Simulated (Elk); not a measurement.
# DyN under changes of volume

One of the cells (15.046 Å³/atom); the others are scaled copies at fixed shape and fractional positions:

```
Dy N
1.0
     0.00000    2.46874    2.46874
     2.46874    0.00000    2.46874
     2.46874    2.46874    0.00000
Dy N
1 1
Direct
  0.00000 0.00000 0.00000
  0.50000 0.50000 0.50000
```

```yaml
Program: Elk 11.2.3 (patched build)
Functional: PBE
Potentials_or_basis: APW+lo converged
rgkmax: 10
k_mesh: 9 × 9 × 9
Occupations: fermi-dirac, width 0.05 eV
Spin: collinear spin, ferromagnetic start
Seed_fields_in_the_spheres: "[5.0, 0.0] a.u."
```

```csv
volume (Å³/atom),energy over the lowest point (meV/atom),moment (μB per cell)
13.866,15.99,5.02
14.161,4.96,5.01
14.456,0.00,5.01
15.046,6.20,5.01
15.341,?,?
15.636,30.43,5.00
```

Problem. What does the run at 15.341 Å³/atom give?

Solution. Energy over the lowest point 16.38 meV/atom; moment 5.01 μB per cell.

Worked out: A Birch-Murnaghan fit of order 3 (a polynomial in V^(-2/3)) to the other rows has its minimum at 14.57 Å³/atom with B0 = V·E''(V) = 142 GPa and B' = 4.1. It gives 16.28 meV/atom at 15.341 Å³/atom, against the run's 16.38. A straight line through the other rows of the moment, of slope -0.00877 μB per Å³/atom, gives 5.00 μB, against the run's 5.01.

Energies are extrapolated to zero smearing.

Caveats: no other magnetic states were tried; the magnetic or orbital state may not be the lowest; without U or exact exchange the f levels are misplaced, which can close gaps and shift moments and volumes.

Time and hardware: 6 timed runs behind this (PBE equation of state; inputs of 2 atoms) took 88 to 95 s of wall time each (median 93 s), on 4 threads of Arm Neoverse V2. Launch command: `OMP_NUM_THREADS=4 elk`. The hosts were shared with other jobs, which can slow a run.
